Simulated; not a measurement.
Runs of the program on TiPt. The structure is cubic, space group Pm-3m (No. 221). Conventional cell: a = 3.192 Å, b = 3.192 Å, c = 3.192 Å, α = 90.00°, β = 90.00°, γ = 90.00°. Pt (site symmetry m-3m) is surrounded by 8 Ti at 2.76 Å. Ti (site symmetry m-3m) has 8 Pt at 2.76 Å as nearest neighbours.

```tsv
task	level	spin	cell	k mesh	points for each segment of the path	gap on the mesh (eV)	pressure (GPa)	relaxed volume (Å³/atom)
band structure	RPBE	off	as given	8 × 8 × 8	14	none	1.7	-
relaxation of cell and atoms	LDA	off	relaxed	8 × 8 × 8	-	none	0.0	15.11
relaxation of cell and atoms	PBEsol	off	relaxed	8 × 8 × 8	-	none	0.0	(a)
band structure	revPBE	off	as given	8 × 8 × 8	14	none	0.7	-
band structure	LDA	SOC, no magnetisation	as given	6 × 6 × 6	14	none	(b)	-
```

Alike in all rows: potentials or basis built-in PAW; cutoff (eV) 420; smearing fermi-dirac 0.05 eV.

Question: Fill in the values left out.

Answer: (a) 15.49; (b) -14.3.

Caveats: the PAW data sets come from PBE, with cores solved anew for the run's functional, which leaves a small shift of forces and pressure; spin-orbit coupling is left out, which moves the levels of the heavy elements (some runs); the plane-wave basis is chosen anew once the cell has moved, so the energies of steps on either side of that aren't comparable (some runs).

A k mesh can miss the band edges, and rows without SOC leave out spin-orbit coupling on Pt.

A gap of «none» marks a metal or a gap under the smearing width.

Wall-clock times with 2 atoms in the input: revPBE band structure, 3.1 s; RPBE band structure, 3.2 s; LDA cell relaxation, 11 s; PBEsol cell relaxation, 12 s; LDA band structure with spin-orbit coupling, 14 s. They ran on 2 threads of Intel Xeon at 2.5 GHz (Skylake/Cascade Lake). Each time covers all that its run computed. The hosts were shared, so the times are rough. The program was a development build.
